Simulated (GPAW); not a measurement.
Write an ASE script for GPAW 26.7.0 that does the following.

| Quantity | Value |
| --- | --- |
| Task | relaxation of cell and atoms |
| Functional | TPSS |
| Potentials or basis | GPAW PAW data sets (gpaw-data 1.2.1) |
| Cutoff | 600 eV |
| Basis | pw |
| k mesh | 6 × 6 × 6 |
| Occupations | fermi-dirac, width 0.05 eV |
| Spin | no spin polarisation |
| Eigensolver | davidson |
| Maxiter | 150 |
| Optimizer | BFGS |
| Fmax | 0.02 eV/Å |
| Max steps | 60 |

The structure of Sn lies in Sn.xyz:

```xyz
2
Lattice="0.0000000000 3.2333428000 3.2333428000 3.2333428000 0.0000000000 3.2333428000 3.2333428000 3.2333428000 0.0000000000" Properties=species:S:1:pos:R:3 pbc="T T T"
Sn     4.8500142000      4.8500142000      4.8500142000
Sn     3.2333428000      3.2333428000      3.2333428000
```

This isn't the form of Sn at room conditions, which is tetragonal (white tin).

These files were run (other wordings do the same):

run.py

```python
from ase.filters import FrechetCellFilter
from ase.io import read, write
from ase.optimize import BFGS
from gpaw import GPAW, PW

atoms = read('Sn.xyz')

calc = GPAW(mode=PW(600),
            xc='MGGA_X_TPSS+MGGA_C_TPSS',
            kpts={'size': (6, 6, 6), 'gamma': True},
            occupations={'name': 'fermi-dirac', 'width': 0.05},
            nbands=24,
            convergence={'density': 1e-05, 'energy': 1e-05},
            eigensolver='davidson',
            maxiter=150,
            txt='gpaw.txt')
atoms.calc = calc
opt = BFGS(FrechetCellFilter(atoms), trajectory='relax.traj', logfile='-')
done = opt.run(fmax=0.02, steps=60)
calc.write('gs.gpw')
write('result.traj', atoms)
print('Converged:', done)
print('Cell:', atoms.cell.cellpar().round(4))
print('Volume:', round(atoms.get_volume(), 4))
print(atoms.get_scaled_positions().round(5))
```

Potentials or basis: GPAW PAW data sets (gpaw-data 1.2.1), pw.

Run with:

```sh
$ OMP_NUM_THREADS=1 python run.py
```

It gave:

| Property | Result |
| --- | --- |
| Relaxed volume | 35.91 Å³/atom |
| Relaxed cell | a = 4.666 Å, b = 4.666 Å, c = 4.666 Å, α = 60.00°, β = 60.00°, γ = 60.00° |
| Space group after relaxing (to 0.05 Å) | Fd-3m (No. 227) |
| Energy gained by relaxing | 17.0 meV/atom |
| Ionic steps | 4 |
| Pressure after relaxing | 0.0 GPa |
| Band gap on the k mesh | none (metal or under the smearing width) |

Caveat: the real-space grid changes only in steps as the cell moves; the PAW data sets were made with another functional, which shifts forces and pressure a little.

It took 3.6 min on 1 thread of Intel(R) Xeon(R) 6975P-C (Granite Rapids), on a shared host, peak memory 0.57 GiB.
